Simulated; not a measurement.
**CaPb3: computed DOS**

```
Ca Pb
1.0
     4.89100    0.00000    0.00000
     0.00000    4.89100    0.00000
     0.00000    0.00000    4.89100
Ca Pb
1 3
Direct
  0.00000 0.00000 0.00000
  0.00000 0.50000 0.50000
  0.50000 0.00000 0.50000
  0.50000 0.50000 0.00000
```

The cell is COD entry 5910096, as deposited and not checked against the literature; nothing was relaxed. It is an old determination, and later ones may differ.

No spin–orbit coupling, which matters for the heavy atoms here.

These are results of an electronic-structure code, DFT, PBE, all-electron LAPW, scalar-relativistic, not measurements.

Sampling and basis: a Γ-centred 8×8×8 k mesh, Fermi–Dirac smearing of 0.08 eV, basis error target 1 meV/atom, no spin polarisation.

States per eV and cell, averaged over 0.6 eV, from -9.4 to 3.6 eV, with energies (bin centres) from the Fermi level; empty bins are left out. 

| E (eV) | total |
| --- | --- |
| -9.2 | 0.80 |
| -8.6 | 2.09 |
| -8.0 | 2.12 |
| -7.4 | 1.54 |
| -6.8 | 1.08 |
| -3.8 | 0.51 |
| -3.2 | 1.89 |
| -2.6 | 2.22 |
| -2.0 | 2.71 |
| -1.4 | 2.84 |
| -0.8 | 1.87 |
| -0.2 | 1.31 |
| 0.4 | 2.28 |
| 1.0 | 2.62 |
| 1.6 | 2.20 |
| 2.2 | 2.26 |
| 2.8 | 6.20 |
| 3.4 | 5.79 |

Run time: the run behind this (4 atoms in its input) took 81 s of wall time on one thread (processor not recorded). The program was a development build.
